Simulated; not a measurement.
# GaP (P6_3mc): equation of state

How stiff is GaP in PBE, and what volume does it want? The cell is scaled to several volumes.

All numbers are computed with an electronic-structure code; they aren't measurements. Logs are shortened: lines on timing, memory, paths and dates and some standing lists are left out, and cuts for length are marked.

### Step 1. The structure

The structure is hexagonal, space group P6_3mc (No. 186). Conventional cell: a = 3.842 Å, b = 3.842 Å, c = 6.333 Å, α = 90.00°, β = 90.00°, γ = 120.00°. Ga (site symmetry 3m) is surrounded by 4 P at 2.36 to 2.37 Å. P (site symmetry 3m) is surrounded by 4 Ga at 2.36 to 2.37 Å.

Measurements of this composition are mostly on another form, of space group No. 216.

### Step 2. Equation of state, PBE

Potentials or basis: all-electron LAPW, scalar-relativistic.

No new run: the results of the series are fitted here.

Results:

* Equilibrium volume: 20.86 Å³/atom
* Bulk modulus at fixed shape and positions: 77 GPa
* Pressure derivative of the bulk modulus: 4.5

Energy against volume, from the lowest point:
```
volume (Å³/atom)  energy (meV/atom)
          19.022              45.18
          19.427              26.24
          19.831              12.78
          20.236               4.25
          20.641               0.13
          21.046               0.00
          21.450               3.43
```

Caveat: the cell was scaled at fixed shape and fractional positions, which overstates the stiffness of a crystal with free parameters, most of all of layers and chains.

Cost: the PBE equation of state behind this (4 atoms in its input) took 4.6 min of wall time on 2 threads of Intel Xeon at 2.5 GHz (Skylake/Cascade Lake). The host was shared with other jobs. The program was a development build.
